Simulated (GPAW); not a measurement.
A run of GPAW 26.7.0 is set up as follows.

The input run.py:

```python
from ase.eos import EquationOfState
from ase.io import Trajectory, read
from ase.units import GPa
from gpaw import GPAW, PW

atoms = read('SnS.xyz')

traj = Trajectory('eos.traj', 'w')
volumes, energies = [], []
for x in [0.94, 0.96, 0.98, 1.0, 1.02, 1.04, 1.06]:
    a = atoms.copy()
    a.set_cell(atoms.cell * x**(1 / 3), scale_atoms=True)
    calc = GPAW(mode=PW(600),
                xc='PBE',
                kpts={'size': (7, 7, 7), 'gamma': True},
                occupations={'name': 'fermi-dirac', 'width': 0.05},
                nbands=19,
                convergence={'density': 1e-05, 'energy': 1e-05},
                maxiter=150,
                txt=f'eos-{x:.2f}.txt')
    a.calc = calc
    energies.append(a.get_potential_energy(force_consistent=True))
    volumes.append(a.get_volume())
    p = -a.get_stress()[:3].mean() / GPa
    calc.write(f'eos-{x:.2f}.gpw')
    traj.write(a)
    print(f'{x:.2f} {volumes[-1]:10.4f} A^3 {energies[-1]:14.6f} eV {p:9.3f} GPa', flush=True)

v0, e0, B = EquationOfState(volumes, energies, eos='birchmurnaghan').fit()
print(f'V0 = {v0:.4f} A^3, E0 = {e0:.6f} eV, B0 = {B / GPa:.2f} GPa')
```

File SnS.xyz:

```xyz
2
Lattice="0.0000000000 3.2651420000 3.2651420000 3.2651420000 0.0000000000 3.2651420000 3.2651420000 3.2651420000 0.0000000000" Properties=species:S:1:pos:R:3 pbc="T T T"
Sn     0.0000000000      0.0000000000      0.0000000000
S      1.6325710000      1.6325710000      1.6325710000
```

Potentials or basis: GPAW PAW data sets (gpaw-data 1.2.1), pw.

The run is started by

```sh
$ OMP_NUM_THREADS=1 python run.py
```

(1) Predict the pressure derivative of the bulk modulus.

(2) Predict the bulk modulus.

Results:

(1) 3.5.

(2) 35 GPa.

Cost: the PBE equation of state behind this (2 atoms in its input) took 2 min of wall time on one thread of Arm Neoverse V1. The host was shared with other jobs.
